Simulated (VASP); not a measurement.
Wanted: the native input for a VASP 6.6.1 run.

* Task: relaxation of cell and atoms
* Functional: PBEsol
* Potentials or basis: VASP PAW PBE potentials, release 64 (In_d, Te)
* Cutoff: 600 eV
* k mesh: 12 × 12 × 12
* Occupations: gaussian, width 0.1 eV
* Spin: no spin polarisation
* Dipole correction: no
* Further INCAR settings: ALGO = Fast; EDIFF = 1e-07; IBRION = 2; EDIFFG = -0.005; NSW = 100; ISIF = 3

The structure of InTe lies in POSCAR:

```
InTe
1.0
    0.0000000000      3.0800000000      3.0800000000
    3.0800000000      0.0000000000      3.0800000000
    3.0800000000      3.0800000000      0.0000000000
In Te
1 1
Direct
    0.0000000000      0.0000000000      0.0000000000
    0.5000000000      0.5000000000      0.5000000000
```

The input as run:

INCAR

```
SYSTEM = InTe
  PREC = Accurate
  ENCUT = 600
  EDIFF = 1E-7
  ISMEAR = 0
  SIGMA = 0.1
  LREAL = .FALSE.
  LASPH = .TRUE.
  NELM = 80
  ALGO = Fast
  ISIF = 3
  LWAVE = .FALSE.
  LCHARG = .FALSE.
  GGA = PS
  IBRION = 2
  NSW = 100
  EDIFFG = -0.005
```

KPOINTS

```
Automatic mesh
0
G
  12 12 12
  0 0 0
```

Potentials or basis: VASP PAW PBE potentials, release 64 (In_d, Te).

Command:

```sh
$ cat potpaw_PBE.64/In_d/POTCAR potpaw_PBE.64/Te/POTCAR > POTCAR
$ mpirun -np 1 vasp_std > vasp.out
```

It gave:

The pressure after relaxing is 0.0 GPa and the band gap on the k mesh is none (metal or under the smearing width).

Caveat: the relaxation stopped at its first step, so nothing moved; the PAW data sets were made with another functional, which shifts forces and pressure a little.

It took 110 s on 1 thread of AMD EPYC 9R45 (Zen 5) (shared host), peak memory 0.22 GiB.
